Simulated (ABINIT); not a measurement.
The system is CaF2 (Fluorite).

```xyz
3
Lattice="0.0000 2.7310 2.7310 2.7310 0.0000 2.7310 2.7310 2.7310 0.0000" Properties=species:S:1:pos:R:3 pbc="T T T"
Ca    0.0000    0.0000    0.0000
F     4.0965    4.0965    4.0965
F     1.3655    1.3655    1.3655
```

Base run:

| Property | Result |
| --- | --- |
| Program | ABINIT 10.8.3 (patched build) |
| Functional | PBE |
| Potentials or basis | JTH PAW PBE v2.0 |
| Cutoff | 626 eV |
| k mesh | 8 × 8 × 8 |
| Occupations | fermi-dirac, width 0.05 eV |
| Spin | no spin polarisation |

Its results: band gap on the k mesh 7.29 eV, indirect (least direct gap 7.54 eV); pressure 2.0 GPa.

**Question.** After a change of settings the same cell gave: band gap on the k mesh 7.10 eV, indirect (least direct gap 7.36 eV); pressure -2.1 GPa. Which change was it?
A. functional from PBE to LDA; potentials or basis from JTH PAW PBE v2.0 to JTH PAW LDA v2.0
B. functional from PBE to r2SCAN; cutoff from 626 eV to 762 eV; fine-grid cutoff from 1224.51 eV to 1360.57 eV
C. functional from PBE to PBEsol

**Answer.** C.

PBEsol binds more tightly than PBE, so the same cell stands under less pressure.

Caveats: the PAW data sets were made with another functional, which shifts forces and pressure a little (some runs).

Wall time of the runs with 3 atoms in the input: LDA band structure, 44 s; PBE band structure, 48 s; PBEsol band structure, 51 s; r2SCAN band structure, 3.7 min. They ran on one thread of Arm Neoverse V2. Launch command: `abinit run.abi > log 2>&1`. This isn't a like-for-like benchmark. The hosts were shared, so the times are rough.
